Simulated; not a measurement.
Predict the output of the script below (the DFT code, driven from Python).

Input file `input.yaml`:
```yaml
crystal:
  lattice:
    - [3.396914, 0.0, 0.0]
    - [-1.698457, 2.941814, 0.0]
    - [0.0, 0.0, 31.442024]
  atoms:
    - { symbol: Te, position: [0.333333, 0.666667, 0.056076] }
    - { symbol: Te, position: [0.333333, 0.666667, 0.175233] }
    - { symbol: Mo, position: [0.0, 0.0, 0.115644] }
    - { symbol: W, position: [0.0, 0.0, 0.57831] }
    - { symbol: W, position: [0.333333, 0.666667, 0.347] }
    - { symbol: Se, position: [0.0, 0.0, 0.399699] }
    - { symbol: Se, position: [0.333333, 0.666667, 0.525576] }
    - { symbol: Se, position: [0.333333, 0.666667, 0.631043] }
    - { symbol: Se, position: [0.0, 0.0, 0.29426] }
kpoints:
  mp_grid: { grid: [8, 8, 1] }
hamiltonian:
  xc: pbesol
scf:
  occupations: { method: gaussian, width: 0.05 }
basis:
  ecutwfc: 470
output:
  forces: true
  stress: true
relax:
  f_tol: 0.02
  cell: {}
```

`te2mow2se4_convert.py`:
```python
# -*- coding: utf-8 -*-
import dft

base = dft.Calculation.from_yaml("input.yaml")
print(base.to_python())
```

```console
$ python te2mow2se4_convert.py
(
    az.Lattice.of(((3.396914, 0.0, 0.0), (-1.698457, 2.941814, 0.0), (0.0, 0.0, 31.442024)))
    .atom("Te", (0.333333, 0.666667, 0.056076))
    .atom("Te", (0.333333, 0.666667, 0.175233))
    .atom("Mo", (0.0, 0.0, 0.115644))
    .atom("W", (0.0, 0.0, 0.57831))
    .atom("W", (0.333333, 0.666667, 0.347))
    .atom("Se", (0.0, 0.0, 0.399699))
    .atom("Se", (0.333333, 0.666667, 0.525576))
    .atom("Se", (0.333333, 0.666667, 0.631043))
    .atom("Se", (0.0, 0.0, 0.29426))
    .calculation()
    .basis(cutoff=470.0)
    .kpoints(8, 8, 1)
    .functional("pbesol")
    .occupations(method="gaussian", width=0.05)
    .relax(force_tolerance=0.02, cell=True)
    .forces()
    .stress()
)
```

The input is only written out: it wasn't run, and its settings aren't tested. The structure comes from a database and needn't be a stable phase.

(A comment or docstring line of the script was reworded after the run, the code is as it ran.)

Timing: the run behind this (9 atoms in its input) needed 0.4 s of wall time on one thread of AMD EPYC 7B13 (Zen 3). The host was shared, and the program was a development build.
